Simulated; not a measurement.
Choice of functional: Cd

```xyz
2
Lattice="2.9789 0.0000 0.0000 -1.4894 2.5798 0.0000 0.0000 0.0000 5.6177" Properties=species:S:1:pos:R:3 pbc="T T T"
Cd    0.0000    1.7199    1.4044
Cd    1.4894    0.8599    4.2132
```

Atom numbers follow the list: Cd1, Cd2.

The cell is COD entry 9008490, as deposited and not checked against the literature; nothing was relaxed.

One fixed cell is solved with several functionals by all-electron LAPW, scalar-relativistically. A positive pressure means that the functional wants a larger cell.

Settings: a Γ-centred 16×16×7 k mesh, Fermi–Dirac smearing of 0.05 eV, basis error target 1 meV/atom, no spin polarisation.

**Question.** One of the runs gave P (GPa) = 0.53, lowest level at Γ above −25 eV, from the valence-band top or, without a gap, the Fermi level (eV) = -10.43. Which setting was it?
A. LDA
B. PBE
C. r²SCAN
D. PBEsol

**Answer.** C. The full set:
| setting | P (GPa) | lowest level at Γ above −25 eV, from the valence-band top or, without a gap, the Fermi level (eV) |
| --- | --- | --- |
| PBE | 2.88 | -9.91 |
| LDA | -4.42 | -9.83 |
| PBEsol | -1.56 | -9.84 |
| r²SCAN | 0.53 | -10.43 |

Time and hardware: 4 timed runs behind this (inputs of 2 atoms) took 22 to 33 s of wall time each, on one thread of AMD EPYC 7R43 (Zen 3) or Arm Neoverse V1. Launch command: `dft run input.yaml --threads 1 --pin off --max-ram 2048MiB --backend cpu --events-out ev --progress --plain --runs-dir out`. The hosts were shared, and the program was a development build.
